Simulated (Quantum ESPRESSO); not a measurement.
## CdO under changes of volume

One of the cells (16.468 Å³/atom); the others are scaled copies at fixed shape and fractional positions:

```
Cd O
1.0
     3.64389    0.00000    0.00000
    -1.82195    3.15571    0.00000
     0.00000    0.00000    5.72849
Cd O
2 2
Direct
  0.33333 0.66667 0.99866
  0.66667 0.33333 0.49866
  0.33333 0.66667 0.38624
  0.66667 0.33333 0.88624
```

Measurements of this composition are mostly on another form, of space group No. 225.

| Item | Value |
| --- | --- |
| Program | Quantum ESPRESSO 7.5 |
| Functional | LDA |
| Potentials or basis | GBRV 1.5 LDA |
| Cutoff | 612 eV |
| Density cutoff | 4898 eV |
| k mesh | 8 × 8 × 5 |
| Occupations | fermi-dirac, width 0.05 eV |
| Spin | no spin polarisation |

```csv
volume (Å³/atom),energy over the lowest point (meV/atom),pressure (GPa)
15.480,0.26,1.3
15.809,0.00,-1.2
16.139,4.58,-3.4
16.468,?,?
16.797,26.09,-7.1
17.127,42.13,-8.7
17.456,61.16,-10.0
```

Question: What does the run at 16.468 Å³/atom give?

Answer: Energy over the lowest point 13.44 meV/atom; pressure -5.4 GPa.

Worked out: A Birch-Murnaghan fit of order 3 (a polynomial in V^(-2/3)) to the other rows has its minimum at 15.66 Å³/atom with B0 = V·E''(V) = 118 GPa and B' = 4.7 at fixed shape and positions, which overstates the stiffness. It gives 13.43 meV/atom at 16.468 Å³/atom, against the run's 13.44, and -dE/dV = -5.3 GPa, against -5.4.

Energies are extrapolated to zero smearing.

Run times: 7 timed runs behind this (LDA single point; inputs of 4 atoms) took 18 to 21 s of wall time each (median 20 s), on 2 MPI ranks of Arm Neoverse V1. Launch command: `OMP_NUM_THREADS=1 mpirun -n 2 pw.x -nk 2 -in pw.in > pw.out`. The hosts were shared with other jobs.
